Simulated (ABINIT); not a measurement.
SiC (Moissanite 3C):

```
Si C
1.0
     0.00000    2.17900    2.17900
     2.17900    0.00000    2.17900
     2.17900    2.17900    0.00000
Si C
1 1
Direct
  0.00000 0.00000 0.00000
  0.75000 0.75000 0.75000
```

Base run:

* Program: ABINIT 10.8.3 (patched build)
* Functional: BP86
* Potentials or basis: JTH PAW PBE v2.0
* Cutoff: 544 eV
* k mesh: 10 × 10 × 10
* Occupations: fermi-dirac, width 0.05 eV
* Spin: no spin polarisation

Its results: band gap on the k mesh 1.44 eV, indirect (least direct gap 4.64 eV); pressure 4.1 GPa.

Task: The run is repeated on the same cell with these changes: functional from BP86 to BLYP. What comes out?

Result: Band gap on the k mesh 1.70 eV, indirect (least direct gap 4.85 eV); pressure 8.1 GPa.

Caveats: the PAW data sets were made with another functional, which shifts forces and pressure a little.

Wall time of the runs with 2 atoms in the input: BP86 band structure, 26 s; BLYP band structure, 32 s. They ran on one thread of Arm Neoverse V1. The times give a sense of scale, and aren't a controlled comparison. The hosts were shared, so the times are rough.
